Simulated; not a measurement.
**MgO2 (Pa-3): zone-centre phonons and dielectric response**

Perturbation theory with PBEsol in a plane-wave code on the PBEsol cell, ground state and force constants on a 4×4×4 mesh. Spin-unpolarised throughout; all numbers are computed.

The symmetry is Pa-3 (No. 205, cubic); a = 4.841 Å in the conventional setting, 9.45 Å³ an atom. Mg has 6 O at 2.08 Å; O has 1 O at 1.48 Å and 3 Mg at 2.08 Å.

```
CELL_PARAMETERS angstrom
4.84100 0.00000 0.00000
0.00000 4.84100 0.00000
0.00000 0.00000 4.84100
ATOMIC_POSITIONS crystal
Mg 0.00000 0.50000 0.50000
Mg 0.50000 0.50000 0.00000
Mg 0.50000 0.00000 0.50000
Mg 0.00000 0.00000 0.00000
O 0.41163 0.08837 0.91163
O 0.08837 0.91163 0.41163
O 0.91163 0.41163 0.08837
O 0.58837 0.58837 0.58837
O 0.41163 0.41163 0.41163
O 0.08837 0.58837 0.91163
O 0.91163 0.08837 0.58837
O 0.58837 0.91163 0.08837
```

Optical modes without the longitudinal term:

| ω (cm⁻¹) | degeneracy | IR intensity, summed over the level ((D/Å)²/amu) |
| --- | --- | --- |
| 216 | 2 | 0.00 |
| 217 | 3 | 1.98 |
| 230 | 1 | 0.00 |
| 326 | 3 | 12.35 |
| 362 | 1 | 0.00 |
| 376 | 3 | 17.69 |
| 401 | 3 | 0.00 |
| 418 | 3 | 39.14 |
| 426 | 2 | 0.00 |
| 432 | 2 | 0.00 |
| 451 | 3 | 13.01 |
| 455 | 3 | 0.00 |
| 893 | 3 | 0.00 |
| 904 | 1 | 0.00 |

All optical modes at Γ are real, from 216 to 904 cm⁻¹ without the longitudinal term; this says nothing of other wave vectors. The long-range field leaves the highest mode where it is. Of the real levels 5 are infrared active, the strongest at 418 cm⁻¹.

ε∞: 3.05 in all directions. With the ions relaxed, ε⁰ is 6.6 in all directions. Born charges, averaged over directions: Mg +2.04, O -1.02 e.

For comparison, on the r2SCAN cell the mean ε∞ is 2.85 with r2SCAN (ground state on 4×4×4; least gap 4.69 eV), 3.01 with PBE.

Time and hardware: 8 timed runs behind this took 13 to 95 s of wall time each (median 58 s), on 4 threads of Intel Xeon at 2.5 GHz (Skylake/Cascade Lake). Among them: PBE band structure (12 atoms), 13 s; r2SCAN single point (12 atoms), 19 s; PBEsol relaxation (12 atoms), 55 s; PBE relaxation (12 atoms), 61 s; r2SCAN relaxation (12 atoms), 63 s; PBEsol phonon run, 95 s. Each time covers all that its run computed. The hosts were shared, so the times are rough. The program was a development build.
